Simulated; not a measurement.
A 6-atom cell of YOBr (P4/nmm) from a materials database, relaxed with r2SCAN+rVV10, was run under altered settings. All numbers are computed, without spin polarisation but where a row says otherwise.

```yaml
crystal:
  lattice:
    - [3.83307, 0.00000, 0.00000]
    - [0.00000, 3.83307, 0.00000]
    - [0.00000, 0.00000, 8.20579]
  atoms:
    - { symbol: Y, position: [0.00000, 0.50000, 0.13719] }
    - { symbol: Y, position: [0.50000, 0.00000, 0.86281] }
    - { symbol: Br, position: [0.00000, 0.50000, 0.66455] }
    - { symbol: Br, position: [0.50000, 0.00000, 0.33545] }
    - { symbol: O, position: [0.00000, 0.00000, 0.00000] }
    - { symbol: O, position: [0.50000, 0.50000, 0.00000] }
```

The base run's other keys:
```yaml
kpoints:
  mp_grid: { grid: [4, 4, 2] }
hamiltonian:
  xc: hse06
scf:
  occupations: { method: fixed }
  n_extra_bands: 5
```

It takes 14 iterations with 2363 plane waves at 420 eV and 12 k points, and leaves a mean stress of +0.54 GPa. The gap over this mesh is 5.632 eV. It ran on 4 threads of Arm Neoverse N1 (shared host).

Outcomes, with energy and stress as changes against the base:
```csv
setting,outcome,ΔF (meV/atom),Δ mean stress (GPa),gap on the mesh (eV),iterations,wall time
"PBE hybrid, exx coeff 0.1, omega 0.1 1/Å",converged,–,+1.1,5.018,13,30 s
"PBE hybrid, exx coeff -0.2, omega 0.5 1/Å",refused,–,–,–,–,0.04 s
scf.mixing.ndim: 2,converged,0.0,0.0,5.632,17,32 s
```
A dash marks a value that wasn't obtained or can't be compared. Stress is positive in compression. The base took 32 s. The base's mesh is coarse for a hybrid, so its own values aren't converged.

- PBE hybrid, exx coeff 0.1, omega 0.1 1/Å. That is 10 % exact exchange, screened with ω = 0.1 1/Å, against HSE06's 25 % screened at 0.208 1/Å. The mean stress moves by +1.1 GPa and the gap on the mesh by -0.614 eV (to 5.018). Totals of different functionals aren't comparable. The program warns that on this mesh the truncation of the exchange isn't bounded, so part of the change can be an error of the mesh.
- PBE hybrid, exx coeff -0.2, omega 0.5 1/Å. The input is refused before any iteration. Error: invalid value for `hamiltonian.xc.exx.coeff`: must be finite and in (0, 1]; got -0.2

Within 1 meV an atom, 0.1 GPa and 0.005 eV of the base stay: scf.mixing.ndim: 2.

Spin-orbit coupling is left out.

The program warns that its thresholds are loose for a hybrid's stress.

The meshes of the hybrids are coarse, so their gaps aren't converged to the digits shown.
